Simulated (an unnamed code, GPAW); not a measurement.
This is a calculation of B2Ru for the unnamed code.

File input.yaml:

```yaml
crystal:
  lattice:
    - [2.865, 0.0, 0.0]
    - [0.0, 4.645, 0.0]
    - [0.0, 0.0, 4.045]
  atoms:
    - { symbol: Ru, position: [0.5, 0.5, 0.1508] }
    - { symbol: Ru, position: [0.0, 0.0, 0.8492] }
    - { symbol: B, position: [0.5, 0.691, 0.639] }
    - { symbol: B, position: [0.5, 0.309, 0.639] }
    - { symbol: B, position: [0.0, 0.191, 0.361] }
    - { symbol: B, position: [0.0, 0.809, 0.361] }
kpoints:
  mp_grid: { grid: [9, 6, 7] }
scf:
  occupations: { method: fermi_dirac, width: 0.05 }
hamiltonian:
  xc: pbesol
  pseudopotentials: { kind: all_electron, lapw: { basis_error: 0.001 } }
output:
  forces: true
  stress: true
  eigenvalues: true
  populations: true
```

Potentials or basis: all-electron LAPW, scalar-relativistic.

The run is started by

```sh
$ dft run input.yaml --threads 4 --pin off --max-ram 12288MiB --backend cpu --events-out ev --progress --plain --runs-dir out
```

Task: Set up the same calculation for GPAW 26.7.0 (ASE script). Potentials or basis there: PAW data sets generated for this functional, cutoff 800 eV.

Result: As run (cutoffs and basis follow the program's own potentials, and thresholds, step limits or extra output files can differ):

Contents of run.py:

```python
from ase import Atoms
from ase.dft.bandgap import bandgap
from ase.io import write
from ase.units import Bohr, GPa
from gpaw import GPAW, PW, setup_paths
from gpaw.elf import elf_from_dft_calculation

setup_paths.insert(0, '.')

atoms = Atoms(['Ru', 'Ru', 'B', 'B', 'B', 'B'],
              cell=[[2.865, 0.0, 0.0],
                    [0.0, 4.645, 0.0],
                    [0.0, 0.0, 4.045]],
              scaled_positions=[[0.5, 0.5, 0.1508],
                                [0.0, 0.0, 0.8492],
                                [0.5, 0.691, 0.639],
                                [0.5, 0.309, 0.639],
                                [0.0, 0.191, 0.361],
                                [0.0, 0.809, 0.361]],
              pbc=True)

calc = GPAW(mode=PW(800),
            xc='PBEsol',
            kpts={'size': (9, 6, 7), 'gamma': True},
            occupations={'name': 'fermi-dirac', 'width': 0.05},
            nbands=41,
            convergence={'density': 1e-05, 'energy': 1e-05},
            maxiter=150,
            txt='gpaw.txt')
atoms.calc = calc
energy = atoms.get_potential_energy()
forces = atoms.get_forces()
stress = atoms.get_stress()
calc.write('gs.gpw')
write('result.traj', atoms)
print(f'Energy: {energy:.6f} eV')
print('Forces (eV/A):')
print(forces.round(4))
print('Stress (GPa):', (stress / GPa).round(3))
print('Fermi level:', round(calc.get_fermi_level(), 4), 'eV')
print(f'Gap: {bandgap(calc)[0]:.4f} eV, direct: {bandgap(calc, direct=True)[0]:.4f} eV')

# fields on the real-space grid
write('density.cube', atoms, data=calc.get_pseudo_density() * Bohr**3)
write('potential.cube', atoms, data=calc.get_electrostatic_potential())
write('elf.cube', atoms, data=elf_from_dft_calculation(calc).data)
```

Potentials or basis: PAW data sets generated in the run's folder for this functional, pw.

Command:

```sh
$ gpaw-setup -f PBEsol B Ru
$ OMP_NUM_THREADS=1 python run.py
```

Both were run:

|  | unnamed code | GPAW |
| --- | --- | --- |
| Pressure | -4.8 GPa | -4.7 GPa |
| Largest force | 0.485 eV/Å | 0.476 eV/Å |

Where the unnamed code's input types no cutoff or centring, it takes its own default and a Γ-centred mesh.

Pressure is positive in compression.

Wall-clock times with 6 atoms in the input: PBEsol single point in the unnamed code, 23 s on 4 threads of Arm Neoverse V1. The hosts were shared, and the unnamed code was a development build.
